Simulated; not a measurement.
The following input was run with an electronic-structure code.

```yaml
crystal:
  lattice:
    - [3.9289086101, 0.0, 0.0]
    - [0.0, 3.9289086101, 0.0]
    - [0.0, 0.0, 3.9289086101]
  atoms:
    - { symbol: Zn, position: [0.0, 0.0, 0.0] }
    - { symbol: Pt, position: [0.0, 0.5, 0.5] }
    - { symbol: Pt, position: [0.5, 0.0, 0.5] }
    - { symbol: Pt, position: [0.5, 0.5, 0.0] }
basis:
  ecutwfc: 420
kpoints:
  mp_grid: { grid: [12, 12, 12] }
  band_path:
    path:
      - [[0.0, 0.0, 0.0], [0.0, 0.5, 0.0], [0.5, 0.5, 0.0], [0.0, 0.0, 0.0], [0.5, 0.5, 0.5], [0.0, 0.5, 0.0]]
      - [[0.5, 0.5, 0.5], [0.5, 0.5, 0.0]]
    npoints: 14
hamiltonian:
  xc: pbesol
scf:
  occupations: { method: gaussian, width: 0.1 }
  n_extra_bands: 10
output:
  forces: true
  stress: true
  eigenvalues: true
  populations: true
  dos: { projected: true, de: 0.02, nscf_kmesh: { grid: [18, 18, 18] } }
  bader: true
```

Run as
```bash
dft run input.yaml --threads 1 --pin off --max-ram 2560MiB --backend cpu --events-out ev --progress --plain --runs-dir out
```

The calculation used DFT PBEsol, scalar-relativistic, plane waves, PAW.

Abridged output (iterations and final results):

```
SCF iter   1: F=—  HF=-40433.599691 eV  |F-HF|=—  |Δ(HF+E_count)|=         —  Δρ=9.00e-3  dr2=4.75e-2  ethr=1.77e-3  ⟨swp⟩=5.5  Hψ=13190  notcnv=0  defer=45
SCF iter   2: F=—  HF=-40433.591948 eV  |F-HF|=—  |Δ(HF+E_count)|=   7.74e-3  Δρ=4.34e-3  dr2=1.31e-2  ethr=7.19e-5  ⟨swp⟩=2.0  Hψ=5385  notcnv=0  defer=72
SCF iter   3: F=—  HF=-40433.589259 eV  |F-HF|=—  |Δ(HF+E_count)|=   2.69e-3  Δρ=1.65e-3  dr2=8.90e-4  ethr=1.99e-5  ⟨swp⟩=2.1  Hψ=4733  notcnv=0  defer=72
SCF iter   4: F=—  HF=-40433.588776 eV  |F-HF|=—  |Δ(HF+E_count)|=   4.83e-4  Δρ=5.57e-4  dr2=1.57e-4  ethr=1.35e-6  ⟨swp⟩=2.0  Hψ=4684  notcnv=0  defer=72
SCF iter   5: F=—  HF=-40433.588751 eV  |F-HF|=—  |Δ(HF+E_count)|=   2.52e-5  Δρ=1.31e-4  dr2=1.58e-5  ethr=2.38e-7  ⟨swp⟩=2.0  Hψ=5298  notcnv=0  defer=72
SCF iter   6: F=—  HF=-40433.588779 eV  |F-HF|=—  |Δ(HF+E_count)|=   2.82e-5  Δρ=2.63e-5  dr2=3.81e-7  ethr=2.40e-8  ⟨swp⟩=2.2  Hψ=4526  notcnv=0  defer=72
SCF iter   7: F=-40433.588779 eV  HF=-40433.588779 eV  |F-HF|=1.84e-8  |Δ(HF+E_count)|=   1.63e-8  Δρ=7.48e-6  dr2=3.09e-8  ethr=1.52e-10  ⟨swp⟩=8.5  Hψ=16589  notcnv=0
SCF 1 converged in 7 iterations: F = -40433.588779 eV  dr2 = 3.09e-8
SCF converged after 7 iterations
Free energy (F): -40433.588779 eV
Harris-Foulkes:  -40433.588779 eV  (|F-HF|=1.84e-8)
Internal energy: -40433.569678 eV  (E = F + TS)
E sigma→0 (E₀):  -40433.579229 eV
Entropy (-TS):   -0.019102 eV (-4.775 meV/atom)
Fermi energy:    19.645360 eV
--- Per-component energies (eV) ---
  E_band       = -411.471696
  E_kinetic    = 2043.074656
  E_local      = -6119.369970  (includes V_loc(G=0)·N_el)
  E_nonlocal   = 1223.432581
  E_hartree    = 2335.096269
  E_xc         = -916.379467
  E_vxc        = -959.345372  (∫ρ·V_xc dr)
  E_paw        = -29739.879506  (= ΣΔE_a)
  E_vpaw       = -1269.451723  (= ΣTr[D̂ρ^β])
  E_aug_tail   = 0.000193  (compensation charges beyond the density's cutoff)
  E_ewald      = -9261.202733
  E_core_change = 1.658298  (= ΣΔE_core)
  E_smearing   = -0.019102  (= −TS)
--- Forces (eV/Å), atoms counted from 1 ---
  atom   1  Zn     0.00000000     0.00000000     0.00000000
  atom   2  Pt     0.00000000     0.00000000     0.00000000
  atom   3  Pt     0.00000000     0.00000000     0.00000000
  atom   4  Pt     0.00000000     0.00000000     0.00000000
--- Stress (GPa, compression-positive) ---
       -9.166291       0.000000       0.000000
        0.000000      -9.166291       0.000000
        0.000000       0.000000      -9.166291
  P = ⅓ Tr σ = -9.1663 GPa (-91.663 kbar)
--- Band table (eV; the first three rows and the last of 84) ---
  k-point 0: bands = ["-78.6374", "-78.6050", "-78.6050", "-32.9759", "-32.9759", "-32.9759", "-32.7461", "-32.7461", "-32.7461", "-32.6596", "-32.6596", "-32.6596", "9.7252", "12.4085", "12.4085", "12.6341", "12.6341", "12.6341", "12.8034", "14.5997", "14.5997", "14.5997", "15.2411", "15.2411", "17.9018", "17.9018", "17.9018", "18.9793", "18.9793", "19.9233", "20.3573", "20.3573", "20.3573", "20.8362", "20.8362", "20.8362", "26.2770", "27.4930", "27.4930", "29.4997", "29.4997", "29.4997", "31.8431"]
  k-point 1: bands = ["-78.6369", "-78.6055", "-78.6050", "-32.9730", "-32.9730", "-32.9710", "-32.7469", "-32.7469", "-32.7463", "-32.6652", "-32.6618", "-32.6618", "9.8123", "12.4309", "12.4377", "12.6481", "12.6567", "12.6567", "12.8605", "14.5967", "14.6300", "14.6300", "15.1998", "15.2832", "17.7886", "17.7886", "17.8736", "18.8809", "18.9766", "19.8448", "19.8539", "19.8539", "20.3575", "20.4226", "21.4421", "21.4421", "26.3083", "27.4738", "27.6828", "29.5653", "29.5653", "29.7948", "31.5097"]
  k-point 2: bands = ["-78.6355", "-78.6069", "-78.6050", "-32.9648", "-32.9648", "-32.9565", "-32.7495", "-32.7495", "-32.7469", "-32.6813", "-32.6676", "-32.6676", "10.0702", "12.4911", "12.5169", "12.6873", "12.7206", "12.7206", "13.0264", "14.5879", "14.7181", "14.7181", "15.0688", "15.4125", "17.4975", "17.4975", "17.7964", "18.5867", "18.9631", "19.2508", "19.2508", "19.5192", "19.6195", "20.3581", "22.3319", "22.3319", "25.9238", "27.4203", "28.6425", "29.5908", "29.5908", "30.4587", "30.7904"]
  k-point 83: bands = ["-78.6157", "-78.6157", "-78.6157", "-33.1108", "-32.9041", "-32.9041", "-32.9041", "-32.7140", "-32.7140", "-32.6384", "-32.6384", "-32.6384", "12.3109", "12.3109", "12.3109", "12.5479", "13.1249", "13.1249", "14.2218", "14.2218", "14.2218", "16.0707", "16.0707", "16.0707", "17.7704", "17.7704", "17.7704", "18.4306", "18.4306", "18.5758", "18.5758", "18.5758", "19.3997", "19.9278", "19.9278", "19.9278", "23.8426", "24.5103", "24.5103", "24.5103", "34.6338", "34.7965", "34.7965"]
--- Löwdin populations: 4 sites ---
  site symbol q [e]
     0     Zn     10.9872
     1     Pt     18.0849
     2     Pt     18.0849
     3     Pt     18.0849
  spilling = 0.011485 (of n_electrons = 66.000000)
--- Bader charges: 4 sites ---
  site symbol charge [e]  shift [e]
     0     Zn      0.7441     0.0039
     1     Pt     -0.2480     0.0013
     2     Pt     -0.2480     0.0013
     3     Pt     -0.2480     0.0013
  estimated error of the sums over rays = 2.8e-4 e
```

Self-consistency was reached.

The run took 60 s on 1 thread of Arm Neoverse V1, with other jobs on the host, peak memory 0.56 GiB.

Spin–orbit coupling is left out, which can shift energies with elements as heavy as these.